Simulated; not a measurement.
# CaNi2 (Fd-3m): notebook, part 2 of 2

The steps go on from the part before.

### Step 3. Single point, RPBE+D3(BJ), collinear spin, ferromagnetic start, 14.17 Å³/atom (volume scaled by 0.94)

input.yaml

```yaml
crystal:
  lattice:
    - [0.0, 3.4899370337, 3.4899370337]
    - [3.4899370337, 0.0, 3.4899370337]
    - [3.4899370337, 3.4899370337, 0.0]
  atoms:
    - { symbol: Ni, position: [0.125, 0.125, 0.625], spin: 1.0 }
    - { symbol: Ni, position: [0.125, 0.625, 0.125], spin: 1.0 }
    - { symbol: Ni, position: [0.625, 0.125, 0.125], spin: 1.0 }
    - { symbol: Ni, position: [0.125, 0.125, 0.125], spin: 1.0 }
    - { symbol: Ca, position: [0.75, 0.75, 0.75] }
    - { symbol: Ca, position: [0.5, 0.5, 0.5] }
hamiltonian:
  xc: rpbe
  pseudopotentials: { kind: paw }
  dispersion: d3bj
magnetization:
  spin_polarized: true
kpoints:
  mp_grid: { grid: [7, 7, 7] }
scf:
  occupations: { method: fermi_dirac, width: 0.05 }
output:
  forces: true
  stress: true
  eigenvalues: true
```

Potentials or basis: built-in PAW.

Launch:

```bash
$ dft run input.yaml --threads 2 --pin off --max-ram 5120MiB --backend cpu --events-out ev --progress --plain --runs-dir out
```

Log:

```text
Warning: RAYON_NUM_THREADS=2 ignored (pool sized by the plan → 2); use --threads N
Engine: dft, x86_64-unknown-linux-gnu
Pseudopotentials: kind: paw
Pseudopotential: Ni, paw, valence charge 18, recommended cutoff 420 eV (normal), Ni.paw
Pseudopotential: Ca, paw, valence charge 10, recommended cutoff 420 eV (normal), Ca.paw
Functional definition: RPBE
[... 79 lines left out ...]
--- Stress (GPa, compression-positive) ---
      -16.269245       0.000000       0.000000
       -0.000000     -16.269245       0.000000
        0.000000       0.000000     -16.269245
  P = ⅓ Tr σ = -16.2692 GPa (-162.692 kbar)
--- Band table (eV; the first three rows and the last of 40) ---
  k-point 0 ↑: bands = ["-88.2206", "-88.1954", "-88.1954", "-88.1954", "-48.7505", "-48.6029", "-48.6029", "-48.6029", "-48.5089", "-48.5089", "-48.4729", "-48.4729", "-48.4729", "-48.4394", "-48.4394", "-48.4394", "-25.4727", "-25.2599", "-6.6648", "-6.6648", "-6.6648", "-6.2633", "-6.2633", "-6.2633", "7.5680", "11.1061", "11.4614", "11.4614", "11.4614", "12.3685", "12.3685", "12.3916", "12.3916", "12.3916", "13.9527", "13.9527", "13.9527", "13.9980", "13.9980", "13.9980", "14.0468", "14.0468", "14.9927", "14.9927", "14.9927", "15.1943", "15.1943", "15.4017", "15.4017", "15.4017", "15.6548", "17.7135", "17.7135", "17.7135", "21.2556", "21.2556", "22.9486", "22.9486"]
  k-point 1 ↑: bands = ["-88.2196", "-88.1963", "-88.1954", "-88.1954", "-48.7442", "-48.6048", "-48.6010", "-48.6010", "-48.5074", "-48.5074", "-48.4776", "-48.4734", "-48.4734", "-48.4424", "-48.4424", "-48.4394", "-25.4648", "-25.2678", "-6.6758", "-6.6758", "-6.6681", "-6.2659", "-6.2520", "-6.2520", "7.7837", "11.1722", "11.4867", "11.5012", "11.5012", "12.3125", "12.3924", "12.3924", "12.4404", "12.4404", "13.7683", "13.8338", "13.8338", "13.8719", "13.8719", "13.9909", "14.0215", "14.0215", "14.5352", "14.5352", "14.7472", "14.9927", "15.5003", "15.5335", "15.5335", "15.8464", "15.8464", "17.6843", "17.6843", "18.3023", "21.1581", "21.1581", "22.5764", "23.0442"]
  k-point 2 ↑: bands = ["-88.2172", "-88.1987", "-88.1954", "-88.1954", "-48.7282", "-48.6103", "-48.5965", "-48.5965", "-48.5031", "-48.5031", "-48.4883", "-48.4753", "-48.4753", "-48.4494", "-48.4494", "-48.4394", "-25.4442", "-25.2882", "-6.6983", "-6.6983", "-6.6825", "-6.2639", "-6.2285", "-6.2285", "8.3821", "11.1920", "11.6033", "11.6033", "11.6391", "12.0937", "12.4588", "12.4588", "12.5992", "12.5992", "13.3272", "13.4875", "13.4875", "13.5082", "13.5628", "13.5628", "13.9751", "14.0049", "14.0049", "14.2279", "14.2279", "14.9927", "15.6461", "16.1067", "16.1067", "16.3255", "16.3255", "17.6067", "17.6067", "18.8132", "20.9365", "20.9365", "21.4762", "22.3924"]
  k-point 19 ↓: bands = ["-88.2097", "-88.2062", "-88.1954", "-88.1954", "-48.6784", "-48.6546", "-48.5834", "-48.5812", "-48.5034", "-48.5004", "-48.4910", "-48.4807", "-48.4681", "-48.4658", "-48.4585", "-48.4501", "-25.3808", "-25.3516", "-6.7958", "-6.7680", "-6.5180", "-6.4241", "-6.1637", "-6.1452", "10.0501", "10.5737", "11.7672", "11.9304", "12.1886", "12.2227", "12.4436", "12.4440", "12.4781", "12.5621", "12.8020", "12.9465", "12.9505", "13.1446", "13.3223", "13.3911", "13.6368", "13.7073", "13.7597", "13.8533", "14.2067", "14.3621", "14.8725", "15.4382", "17.0757", "17.5441", "17.7245", "17.7758", "18.7599", "18.7668", "19.7850", "20.0954", "20.5019", "20.6469"]
```

It took 30 s on 2 threads of AMD EPYC (Zen 3), shared host; peak memory 0.56 GiB.

Results:

* Free energy: -27037.3109 eV
* Pressure: -16.3 GPa
* Band gap on the k mesh: none (metal or under the smearing width)
* Net moment: 0.00 μB per cell
* Absolute moment: 0.00 μB per cell

Caveat: pairwise dispersion overbinds metals, which lowers pressure and volume; the PAW data sets come from PBE, with cores solved anew for the run's functional, which leaves a small shift of forces and pressure; the starting moments weren't kept.

### Step 4. Single point, RPBE+D3(BJ), collinear spin, ferromagnetic start, 14.47 Å³/atom (volume scaled by 0.96)

Changes to input.yaml since step 3:

```diff
@@ -2,5 +2,5 @@
   lattice:
-    - [0.0, 3.4899370337, 3.4899370337]
-    - [3.4899370337, 0.0, 3.4899370337]
-    - [3.4899370337, 3.4899370337, 0.0]
+    - [0.0, 3.5145148648, 3.5145148648]
+    - [3.5145148648, 0.0, 3.5145148648]
+    - [3.5145148648, 3.5145148648, 0.0]
   atoms:
```

Launch:

```bash
$ dft run input.yaml --threads 2 --pin off --max-ram 5120MiB --backend cpu --events-out ev --progress --plain --runs-dir out
```

Wall time 33 s (2 threads of AMD EPYC (Zen 3), shared host); peak memory 0.56 GiB.

It converged, with:

```yaml
Free_energy: -27037.1160 eV
Pressure: -18.2 GPa
Band_gap_on_the_k_mesh: none (metal or under the smearing width)
Net_moment: 0.00 μB per cell
Absolute_moment: 0.00 μB per cell
```

Caveat: pairwise dispersion overbinds metals, which lowers pressure and volume; the PAW data sets come from PBE, with cores solved anew for the run's functional, which leaves a small shift of forces and pressure; the starting moments weren't kept.

### Step 5. Single point, RPBE+D3(BJ), collinear spin, ferromagnetic start, 14.77 Å³/atom (volume scaled by 0.98)

Changes to input.yaml since step 4:

```diff
@@ -2,5 +2,5 @@
   lattice:
-    - [0.0, 3.5145148648, 3.5145148648]
-    - [3.5145148648, 0.0, 3.5145148648]
-    - [3.5145148648, 3.5145148648, 0.0]
+    - [0.0, 3.5387536643, 3.5387536643]
+    - [3.5387536643, 0.0, 3.5387536643]
+    - [3.5387536643, 3.5387536643, 0.0]
   atoms:
```

Launch:

```bash
$ dft run input.yaml --threads 2 --pin off --max-ram 5120MiB --backend cpu --events-out ev --progress --plain --runs-dir out
```

Run time: 34 s. Hardware: 2 threads of AMD EPYC (Zen 3), shared host; peak memory 0.54 GiB.

The run converged. Its results:

```yaml
Free_energy: -27036.9005 eV
Pressure: -19.9 GPa
Band_gap_on_the_k_mesh: none (metal or under the smearing width)
Net_moment: 0.00 μB per cell
Absolute_moment: 0.00 μB per cell
```

Caveat: pairwise dispersion overbinds metals, which lowers pressure and volume; the PAW data sets come from PBE, with cores solved anew for the run's functional, which leaves a small shift of forces and pressure; the starting moments weren't kept.

### Step 6. Single point, RPBE+D3(BJ), collinear spin, ferromagnetic start, 15.07 Å³/atom

Changes to input.yaml since step 5:

```diff
@@ -2,5 +2,5 @@
   lattice:
-    - [0.0, 3.5387536643, 3.5387536643]
-    - [3.5387536643, 0.0, 3.5387536643]
-    - [3.5387536643, 3.5387536643, 0.0]
+    - [0.0, 3.5626648874, 3.5626648874]
+    - [3.5626648874, 0.0, 3.5626648874]
+    - [3.5626648874, 3.5626648874, 0.0]
   atoms:
```

Potentials or basis: built-in PAW.

Launch:

```bash
$ dft run input.yaml --threads 2 --pin off --max-ram 5120MiB --backend cpu --events-out ev --progress --plain --runs-dir out
```

Wall time 28 s (2 threads of AMD EPYC (Zen 3), shared host); peak memory 0.56 GiB.

Results (log left out):

| Item | Value |
| --- | --- |
| Free energy | -27036.6669 eV |
| Pressure | -21.4 GPa |
| Band gap on the k mesh | none (metal or under the smearing width) |
| Net moment | 0.00 μB per cell |
| Absolute moment | 0.00 μB per cell |

Caveat: pairwise dispersion overbinds metals, which lowers pressure and volume; the PAW data sets come from PBE, with cores solved anew for the run's functional, which leaves a small shift of forces and pressure; the starting moments weren't kept.

### Step 7. Single point, RPBE+D3(BJ), collinear spin, ferromagnetic start, 15.37 Å³/atom (volume scaled by 1.02)

Changes to input.yaml since step 6:

```diff
@@ -2,5 +2,5 @@
   lattice:
-    - [0.0, 3.5626648874, 3.5626648874]
-    - [3.5626648874, 0.0, 3.5626648874]
-    - [3.5626648874, 3.5626648874, 0.0]
+    - [0.0, 3.5862593822, 3.5862593822]
+    - [3.5862593822, 0.0, 3.5862593822]
+    - [3.5862593822, 3.5862593822, 0.0]
   atoms:
```

Launch:

```bash
$ dft run input.yaml --threads 2 --pin off --max-ram 5120MiB --backend cpu --events-out ev --progress --plain --runs-dir out
```

Run time: 28 s. Hardware: 2 threads of AMD EPYC (Zen 3), shared host; peak memory 0.56 GiB.

The run converged. Its results:

- Free energy: -27036.4174 eV
- Pressure: -22.7 GPa
- Band gap on the k mesh: none (metal or under the smearing width)
- Net moment: 0.00 μB per cell
- Absolute moment: 0.00 μB per cell

Caveat: pairwise dispersion overbinds metals, which lowers pressure and volume; the PAW data sets come from PBE, with cores solved anew for the run's functional, which leaves a small shift of forces and pressure; the starting moments weren't kept.

### Step 8. Single point, RPBE+D3(BJ), collinear spin, ferromagnetic start, 15.68 Å³/atom (volume scaled by 1.04)

Changes to input.yaml since step 7:

```diff
@@ -2,5 +2,5 @@
   lattice:
-    - [0.0, 3.5862593822, 3.5862593822]
-    - [3.5862593822, 0.0, 3.5862593822]
-    - [3.5862593822, 3.5862593822, 0.0]
+    - [0.0, 3.6095474333, 3.6095474333]
+    - [3.6095474333, 0.0, 3.6095474333]
+    - [3.6095474333, 3.6095474333, 0.0]
   atoms:
```

Launch:

```bash
$ dft run input.yaml --threads 2 --pin off --max-ram 5120MiB --backend cpu --events-out ev --progress --plain --runs-dir out
```

It took 28 s on 2 threads of AMD EPYC (Zen 3), shared host; peak memory 0.56 GiB.

Results (log left out):

| Quantity | Value |
| --- | --- |
| Free energy | -27036.1543 eV |
| Pressure | -23.9 GPa |
| Band gap on the k mesh | none (metal or under the smearing width) |
| Net moment | 0.00 μB per cell |
| Absolute moment | 0.00 μB per cell |

Caveat: pairwise dispersion overbinds metals, which lowers pressure and volume; the PAW data sets come from PBE, with cores solved anew for the run's functional, which leaves a small shift of forces and pressure; the starting moments weren't kept.

### Step 9. Single point, RPBE+D3(BJ), collinear spin, ferromagnetic start, 15.98 Å³/atom (volume scaled by 1.06)

Changes to input.yaml since step 8:

```diff
@@ -2,5 +2,5 @@
   lattice:
-    - [0.0, 3.6095474333, 3.6095474333]
-    - [3.6095474333, 0.0, 3.6095474333]
-    - [3.6095474333, 3.6095474333, 0.0]
+    - [0.0, 3.6325388012, 3.6325388012]
+    - [3.6325388012, 0.0, 3.6325388012]
+    - [3.6325388012, 3.6325388012, 0.0]
   atoms:
```

Potentials or basis: built-in PAW.

Launch:

```bash
$ dft run input.yaml --threads 2 --pin off --max-ram 5120MiB --backend cpu --events-out ev --progress --plain --runs-dir out
```

Run time: 30 s. Hardware: 2 threads of AMD EPYC (Zen 3), shared host; peak memory 0.56 GiB.

Results (log left out):

```
Free energy            : -27035.8794 eV
Pressure               : -24.8 GPa
Band gap on the k mesh : none (metal or under the smearing width)
Net moment             : 0.00 μB per cell
Absolute moment        : 0.00 μB per cell
```

Caveat: pairwise dispersion overbinds metals, which lowers pressure and volume; the PAW data sets come from PBE, with cores solved anew for the run's functional, which leaves a small shift of forces and pressure; the starting moments weren't kept.

### Step 10. Equation of state, RPBE+D3(BJ), collinear spin, ferromagnetic start

This step only gathers the single runs of the series.

Results:

| Quantity | Value |
| --- | --- |
| Equilibrium volume | outside the volumes run |

Energy against volume, from the lowest point:
```csv
volume (Å³/atom),energy (meV/atom)
14.169,0.00
14.470,32.48
14.772,68.39
15.073,107.33
15.375,148.90
15.676,192.76
15.978,238.58
```

Caveat: the potentials were made for another functional, which shifts forces and pressure.
